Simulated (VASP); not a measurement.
TbP under changes of volume

One of the cells (23.463 Å³/atom); the others are scaled copies at fixed shape and fractional positions:

```
Tb P
1.0
     0.00000    2.86283    2.86283
     2.86283    0.00000    2.86283
     2.86283    2.86283    0.00000
Tb P
1 1
Direct
  0.00000 0.00000 0.00000
  0.50000 0.50000 0.50000
```

* Program: VASP 6.6.1
* Functional: PBE
* Potentials or basis: VASP PAW PBE potentials, release 64 (Tb, P)
* Cutoff: 520 eV
* k mesh: 8 × 8 × 8
* Occupations: fermi-dirac, width 0.05 eV
* Spin: collinear spin, ferromagnetic start
* Starting moments: [6.0, 0.0] μB

| volume (Å³/atom) | energy over the lowest point (meV/atom) | pressure (GPa) |
| --- | --- | --- |
| 21.623 | ? | ? |
| 22.083 | 10.53 | 3.5 |
| 22.543 | 2.40 | 1.8 |
| 23.463 | 0.00 | -1.3 |
| 23.923 | 5.05 | -2.6 |
| 24.383 | 115.20 | -4.6 |

Task: What does the run at 21.623 Å³/atom give?

Result: Energy over the lowest point 23.77 meV/atom; pressure 5.3 GPa.

The energies don't lie on one smooth curve, so no fit is given. The run at 24.383 Å³/atom lies farthest off, from a change of basis, grid or state.

Energies are extrapolated to zero smearing.

Caveats: the magnetic or orbital state may not be the lowest; without U or exact exchange the f levels are misplaced, which can close gaps and shift moments and volumes.

Timing: 6 timed runs behind this (PBE equation of state; inputs of 2 atoms) took 4.5 to 9.4 min of wall time each (median 5.3 min), on one MPI rank of Intel Xeon Platinum 8488C (Sapphire Rapids). Launch command: `mpirun -np 1 vasp_std > vasp.out`. The hosts were shared, so the times are rough.
